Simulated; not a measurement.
NaYbSe2:

```
Yb Se Na
1.0
     2.02840    1.17110    6.92400
    -2.02840    1.17110    6.92400
     0.00000   -2.34219    6.92400
Yb Se Na
1 2 1
Cartesian
  0.0000 0.0000 10.3860
  0.0000 0.0000 15.7373
  0.0000 0.0000 5.0347
  0.0000 0.0000 0.0000
```

- Program: an electronic-structure code
- Task: relaxation of cell and atoms
- Functional: RPBE
- Dispersion: D4
- Potentials or basis: built-in PAW
- Cutoff: 420 eV (not typed: the program's choice for these potentials)
- k mesh: 8 × 8 × 8
- Occupations: fermi-dirac, width 0.05 eV
- Spin: collinear spin, ferromagnetic start
- Starting moments: [1.0, 0.0, 0.0, 0.0] μB

At the start: volume 24.67 Å³/atom.

Task: Where does the relaxation end?

Result: It ends after 5 steps and the volume is 24.93 Å³/atom (+1.1 %); space group R-3m (No. 166, to 0.05 Å); moment 0.59 μB per cell.

The path:
| step | energy change (eV) | largest force (eV/Å) | volume (Å³) |
| --- | --- | --- | --- |
| 1 | 0.0000 | 0.2596 | 98.69 |
| 2 | -0.0121 | 0.0073 | 99.91 |
| 3 | -0.0122 | 0.0011 | 99.81 |
| 4 | -0.0122 | 0.0008 | 99.73 |
| 5 | -0.0123 | 0.0008 | 99.73 |

Final structure:
```
Yb Se Na
1.0
     2.04327    1.17968    6.89572
    -2.04327    1.17968    6.89572
     0.00000   -2.35936    6.89572
Yb Se Na
1 2 1
Direct
  0.50000 0.50000 0.50000
  0.75600 0.75600 0.75600
  0.24400 0.24400 0.24400
  0.00000 0.00000 0.00000
```

Caveat: the plane-wave basis is chosen anew once the cell has moved, so the energies of steps on either side of that aren't comparable; without U or exact exchange the f levels are misplaced, which can close gaps and shift moments and volumes; the PAW data sets come from PBE, with cores solved anew for the run's functional, which leaves a small shift of forces and pressure.

The RPBE+D4 cell relaxation behind this (4 atoms in its input) took 62 s of wall time on 2 threads of Intel Xeon 6975P-C (Granite Rapids), with a peak memory of 0.71 GiB. Launch command: `dft run input.yaml --threads 2 --pin off --max-ram 5632MiB --backend cpu --events-out ev --progress --plain --runs-dir out`. The host was shared, so the time is rough. The program was a development build.
